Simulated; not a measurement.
Runs of the program on BiTe3. It takes space group R3m (No. 160, trigonal). Conventional cell: a = 4.317 Å, b = 4.317 Å, c = 24.875 Å, α = 90.00°, β = 90.00°, γ = 120.00°. Bi (site symmetry 3m) is surrounded by 6 Te at 3.18 to 3.22 Å. Te (site symmetry 3m) has 3 Bi at 3.18 Å and 3 Te at 3.27 Å as nearest neighbours. Around Te (site symmetry 3m) lie 3 Bi at 3.22 Å and 3 Te at 3.30 Å. Around Te (site symmetry 3m) lie 6 Te at 3.27 to 3.30 Å. The cell comes from a database or a generator and needn't be the stable form of this composition.

```csv
level,share of exact exchange,gap on the mesh (eV),pressure (GPa),largest force (eV/Å)
HSE06 form with a typed share of exact exchange,0.15,none,-1.3,0.21
HSE06,0.25,none,-2.0,0.24
HSE06 form with a typed share of exact exchange,0,none,-0.1,(a)
HSE06 form with a typed share of exact exchange,0.35,none,(b),0.28
HSE06 form with a typed share of exact exchange,0.5,none,(c),0.33
```

Alike in all rows: task single point; potentials or basis built-in PAW; no spin polarisation; cell as given; k mesh 4 × 4 × 4; cutoff (eV) 420; smearing fermi-dirac 0.05 eV; the mesh is coarse, so values aren't converged.

**Question.** Fill in the values left out.

**Answer.** (a) 0.16; (b) -2.8; (c) -3.9.

Caveats: all runs use coarse meshes; spin-orbit coupling is left out, which moves the levels of the heavy elements; the PAW data sets come from PBE, with cores solved anew for the run's functional, which leaves a small shift of forces and pressure (some runs); the thresholds are loose for stress (some runs); the PAW data sets were made with another functional, which shifts forces and pressure a little (some runs).

A k mesh can miss the band edges, and the runs leave out spin-orbit coupling on Bi, Te.

A gap of «none» marks a metal or a gap under the smearing width.

Cost: 5 timed runs behind this (inputs of 4 atoms) needed 3.2 s to 1.9 min of wall time each (median 88 s), on 2 threads of Arm Neoverse V1. For example: HSE06 single point, 88 s. Launch command: `dft run input.yaml --threads 2 --pin off --max-ram 5632MiB --backend cpu --events-out ev --progress --plain --runs-dir out`. The hosts were shared, and the program was a development build.
